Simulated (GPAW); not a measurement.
A calculation with GPAW 26.7.0 of NbRu (ASE script, structure typed inline):

run.py

```python
from ase import Atoms
from ase.dft.bandgap import bandgap
from ase.io import write
from ase.units import Bohr, GPa
from gpaw import GPAW, PW
from gpaw.elf import elf_from_dft_calculation

atoms = Atoms(['Ru', 'Nb'],
              cell=[[3.0, 0.0, 0.0],
                    [0.0, 3.0, 0.0],
                    [0.0, 0.0, 3.38]],
              scaled_positions=[[0.5, 0.5, 0.5],
                                [0.0, 0.0, 0.0]],
              pbc=True)

calc = GPAW(mode=PW(600),
            xc='PBE',
            kpts={'size': (9, 9, 8), 'gamma': True},
            occupations={'name': 'fermi-dirac', 'width': 0.05},
            nbands=28,
            convergence={'density': 1e-05, 'energy': 1e-05},
            maxiter=150,
            txt='gpaw.txt')
atoms.calc = calc
energy = atoms.get_potential_energy()
forces = atoms.get_forces()
stress = atoms.get_stress()
calc.write('gs.gpw')
write('result.traj', atoms)
print(f'Energy: {energy:.6f} eV')
print('Forces (eV/A):')
print(forces.round(4))
print('Stress (GPa):', (stress / GPa).round(3))
print('Fermi level:', round(calc.get_fermi_level(), 4), 'eV')
print(f'Gap: {bandgap(calc)[0]:.4f} eV, direct: {bandgap(calc, direct=True)[0]:.4f} eV')

# fields on the real-space grid
write('density.cube', atoms, data=calc.get_pseudo_density() * Bohr**3)
write('potential.cube', atoms, data=calc.get_electrostatic_potential())
write('elf.cube', atoms, data=elf_from_dft_calculation(calc).data)
```

Potentials or basis: GPAW PAW data sets (gpaw-data 1.2.1), pw.

Launch:

```bash
$ OMP_NUM_THREADS=1 python run.py
```

Question: Write the same calculation in another form: cli, Cartesian positions.

Answer: As run:

File NbRu.xyz:

```xyz
2
Lattice="3.0000000000 0.0000000000 0.0000000000 0.0000000000 3.0000000000 0.0000000000 0.0000000000 0.0000000000 3.3800000000" Properties=species:S:1:pos:R:3 pbc="T T T"
Ru     1.5000000000      1.5000000000      1.6900000000
Nb     0.0000000000      0.0000000000      0.0000000000
```

Potentials or basis: GPAW PAW data sets (gpaw-data 1.2.1), pw.

Command:

```console
$ OMP_NUM_THREADS=1 gpaw run NbRu.xyz -p 'mode=PW(600),xc=PBE,kpts={size:(9,9,8),gamma:True},occupations={name:fermi-dirac,width:0.05},nbands=28,convergence={density:1e-05,energy:1e-05},maxiter=150,txt=gpaw.txt' --properties efs -w gs.gpw
```

Both were run:

|  | ASE script, structure typed inline | cli, Cartesian positions |
| --- | --- | --- |
| Pressure | 11.9 GPa | 11.9 GPa |
| Band gap on the k mesh | none (metal or under the smearing width) | none (metal or under the smearing width) |

Keys that steer only the numerical path or the files written may differ.

Of two timed runs behind this (PBE single point; inputs of 2 atoms), the shorter needed 42 s of wall time and the longer 44 s, on one thread of Arm Neoverse V1. The hosts were shared, so the times are rough.
